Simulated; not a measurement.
## Settings and field gradients in Ba3LaTa3O12

Cell: a computed structure from the Materials Project (it need not be an observed phase), taken as it stands.

Space group R3m:H (No. 160); a = 5.8117, c = 27.9405 Å, γ = 120.00°.

```csv
site,Wyckoff,site symmetry,x,y,z
Ba1,3a,3m,0.0000,0.0000,0.2896
Ba2,3a,3m,0.0000,0.0000,0.7120
Ba3,3a,3m,0.0000,0.0000,0.8669
La,3a,3m,0.0000,0.0000,0.1461
Ta5,3a,3m,0.0000,0.0000,0.4236
Ta6,3a,3m,0.0000,0.0000,0.5766
Ta7,3a,3m,0.0000,0.0000,0.0007
O8,9b,.m,0.1676,0.8324,0.6240
O11,9b,.m,0.8309,0.1691,0.3733
O14,9b,.m,0.1650,0.8350,0.4554
O17,9b,.m,0.8341,0.1659,0.5421
```

One atom of each set is listed; the run and its k-mesh use a cell of 19 atoms with edges of 9.90, 9.90, 9.90 Å.

Reference run. The numbers come from a DFT calculation (PBE, plane waves and PAW, scalar-relativistic, 420 eV cutoff, Γ-centred 5×5×5 k-points, Fermi–Dirac smearing 0.02 eV).

It gives V_zz (10²¹ V/m²) Ta5 16.98 (η 0.00), La -4.30 (η 0.00), Ba2 -4.19 (η 0.00), among others. Each of these runs changes the input as listed (caps on SCF iterations aside):

A. magnetization: not typed → {spin_polarized: true, spin_orbit: true}; hamiltonian.pseudopotentials: {kind: paw} → {kind: nc}
B. hamiltonian.xc: pbe → pbesol

Question: Which of these changes matter for the gradients?

Answer: 

```json
{"run": "A", "Ta5 V_zz (η)": "–", "La V_zz (η)": "–", "Ba2 V_zz (η)": "–", "largest change of a gradient tensor, all atoms": "–", "note": "refused: 3 input errors — fix all and re-run"}
{"run": "B", "Ta5 V_zz (η)": "16.93 (0.00)", "La V_zz (η)": "-4.52 (0.00)", "Ba2 V_zz (η)": "-4.18 (0.00)", "largest change of a gradient tensor, all atoms": "0.22", "note": "converged"}
```

Run B moves a gradient tensor by up to 0.22, on La (V_zz from -4.30 to -4.52); against its own size the tensor moves most on O17 among sites above 0.3 (by 0.19, V_zz from -1.87 to -1.80). Run A holds spin-orbit coupling on scalar files.

On the reference run: Without spin–orbit coupling the gradients at and beside Ta can be off by some per cent, at some sites by more. With these PAW files V_zz is typically within 2 to 3 % of all-electron values, but misses above 10 % occur on Ta.
